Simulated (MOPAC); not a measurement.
# How the settings of MOPAC move a run on KBr

Simulated with MOPAC 23.2.5. This is a test of settings. The cell began as a database structure and was relaxed with r2SCAN in plane waves (unnamed code). All runs are without spin polarisation.

Space group Pm-3m (No. 221), cubic; a = 3.976 Å in the conventional setting, 31.42 Å³ an atom. Around K lie 8 Br at 3.44 Å; around Br lie 8 K at 3.44 Å.

The base run uses PM7 on a cluster of 54 atoms.

```
PM7 1SCF GRADIENTS AUX(PRECISION=6) THREADS=1
crystal as a cluster of 3x3x3 conventional cells

K 0.000000 1 0.000000 1 0.000000 1
Br 1.987935 1 1.987935 1 1.987935 1
K 0.000000 1 0.000000 1 3.975869 1
Br 1.987935 1 1.987935 1 5.963804 1
K 0.000000 1 0.000000 1 7.951738 1
Br 1.987935 1 1.987935 1 9.939673 1
K 0.000000 1 3.975869 1 0.000000 1
Br 1.987935 1 5.963804 1 1.987935 1
K 0.000000 1 3.975869 1 3.975869 1
Br 1.987935 1 5.963804 1 5.963804 1
K 0.000000 1 3.975869 1 7.951738 1
Br 1.987935 1 5.963804 1 9.939673 1
K 0.000000 1 7.951738 1 0.000000 1
Br 1.987935 1 9.939673 1 1.987935 1
K 0.000000 1 7.951738 1 3.975869 1
Br 1.987935 1 9.939673 1 5.963804 1
K 0.000000 1 7.951738 1 7.951738 1
Br 1.987935 1 9.939673 1 9.939673 1
K 3.975869 1 0.000000 1 0.000000 1
Br 5.963804 1 1.987935 1 1.987935 1
K 3.975869 1 0.000000 1 3.975869 1
Br 5.963804 1 1.987935 1 5.963804 1
K 3.975869 1 0.000000 1 7.951738 1
[... 17 lines left out ...]
K 7.951738 1 0.000000 1 7.951738 1
Br 9.939673 1 1.987935 1 9.939673 1
K 7.951738 1 3.975869 1 0.000000 1
Br 9.939673 1 5.963804 1 1.987935 1
K 7.951738 1 3.975869 1 3.975869 1
Br 9.939673 1 5.963804 1 5.963804 1
K 7.951738 1 3.975869 1 7.951738 1
Br 9.939673 1 5.963804 1 9.939673 1
K 7.951738 1 7.951738 1 0.000000 1
Br 9.939673 1 9.939673 1 1.987935 1
K 7.951738 1 7.951738 1 3.975869 1
Br 9.939673 1 9.939673 1 5.963804 1
K 7.951738 1 7.951738 1 7.951738 1
Br 9.939673 1 9.939673 1 9.939673 1
Tv 11.927607 1 0.000000 1 0.000000 1
Tv 0.000000 1 11.927607 1 0.000000 1
Tv 0.000000 1 0.000000 1 11.927607 1
```

Command: `mopac run.mop`. It took 3.5 s on 1 thread of Arm Neoverse V1 (shared host), peak memory 0.04 GiB.

It converged with a gap of 11.44 eV. MOPAC's gap is a Hartree-Fock orbital gap, usually far wider than a measured one, and its energy is the heat of formation.

Each further run moved one setting: CUTOFP (reach of the lattice sums in Å); method (Hamiltonian); cluster (size of the cluster in conventional cells). Changes are from the base run, which isn't itself converged in every setting; energies of another Hamiltonian, functional, basis or charge aren't compared.

| setting | how it ended | gap change (eV) | energy change (meV/atom) | time (s) |
| --- | --- | --- | --- | --- |
| CUTOFP = 10 | converged | 0.31 | -55.2 | 1.3 |
| method = PM6-D3H4 | converged | -2.77 | – | 3.7 |
| method = AM1 | converged | -1.13 | – | 1.3 |
| method = PM3 | converged | 0.03 | – | 1.3 |
| method = PM8 (poor on purpose) | refused | – | – | 0.04 |
| cluster = 1x1x1 (poor on purpose) | refused | – | – | 0.04 |
| cluster = 4x4x4 | converged | -0.38 | -1.8 | 13 |

With method = PM8 nothing was computed: the Hamiltonian has no parameters for an element here. With cluster = 1x1x1 nothing was computed: the program stopped at its input check.

The end of the log, shortened, for method = PM8:

```
    NO.       ATOM           X           Y           Z
 DATA ARE NOT AVAILABLE FOR ELEMENT NO. 19
 DATA ARE NOT AVAILABLE FOR ELEMENT NO. 35
          SOME ELEMENTS HAVE BEEN SPECIFIED FOR WHICH
          NO PARAMETERS ARE AVAILABLE.  CALCULATION STOPPED.
          Parameters for some elements are missing
           Empirical Formula: K27 Br27  =    54 atoms
 *     Error and normal termination messages reported in this calculation     *
 * Parameters for some elements are missing                                   *
 * JOB ENDED NORMALLY                                                         *
 TOTAL JOB TIME:             0.00 SECONDS
 == MOPAC DONE ==
```

Spin-orbit coupling is left out.
